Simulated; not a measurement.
## What a change of settings does to a run on V

The geometry is COD entry 7101267, unchecked; take it as a test cell. The listed cell was then made from it by scaling, straining or moving an atom.

First run: DFT, PBE, all-electron PAW with datasets made for the crystal, scalar-relativistic.

Command: `dft run input.yaml --threads 1 --pin off --max-ram 3072MiB --backend cpu --events-out ev --progress --plain --runs-dir out` The run took 5.4 s on 1 thread of AMD EPYC 9R45 96-Core Processor (Zen 5), on a shared host, peak memory 0.52 GiB.

```yaml
crystal:
  lattice:
    - [-1.4925515474, 1.4925515474, 1.4925515474]
    - [1.4925515474, -1.4925515474, 1.4925515474]
    - [1.4925515474, 1.4925515474, -1.4925515474]
  atoms:
    - { symbol: V, position: [0.0, 0.0, 0.0], spin: 1.5 }
magnetization:
  spin_polarized: true
kpoints:
  mp_grid: { grid: [15, 15, 15] }
scf:
  occupations: { method: fermi_dirac, width: 0.03 }
hamiltonian:
  xc: pbe
  pseudopotentials: { kind: all_electron, datasets: crystal }
output:
  forces: true
  stress: true
  eigenvalues: true
  efg: { contact_densities: true }
```

Result: converged; pressure 1.86 GPa; moment 0.00 μB; 7 SCF iterations.

The input is then changed:

```diff
@@ -5,11 +5,10 @@
     - [1.4925515474, 1.4925515474, -1.4925515474]
   atoms:
-    - { symbol: V, position: [0.0, 0.0, 0.0], spin: 1.5 }
-magnetization:
-  spin_polarized: true
+    - { symbol: V, position: [0.0, 0.0, 0.0] }
 kpoints:
   mp_grid: { grid: [15, 15, 15] }
 scf:
   occupations: { method: fermi_dirac, width: 0.03 }
+  algorithm: direct_min
 hamiltonian:
   xc: pbe
```

Question: What does the second run give?

Answer: It was refused before any iteration. The program says:
```
Error: hamiltonian.pseudopotentials.datasets: crystal, beside a feature not held to (scf.algorithm: direct_min / scf.convergence.dm_fallback; scf.algorithm: direct_min) — the datasets of this kind: all_electron run are made for its crystal, and no such run has been held to what stands beside, or a reason given rules it out; change each as told or leave it out, or set another kind (and leave the keys of all_electron out)
```
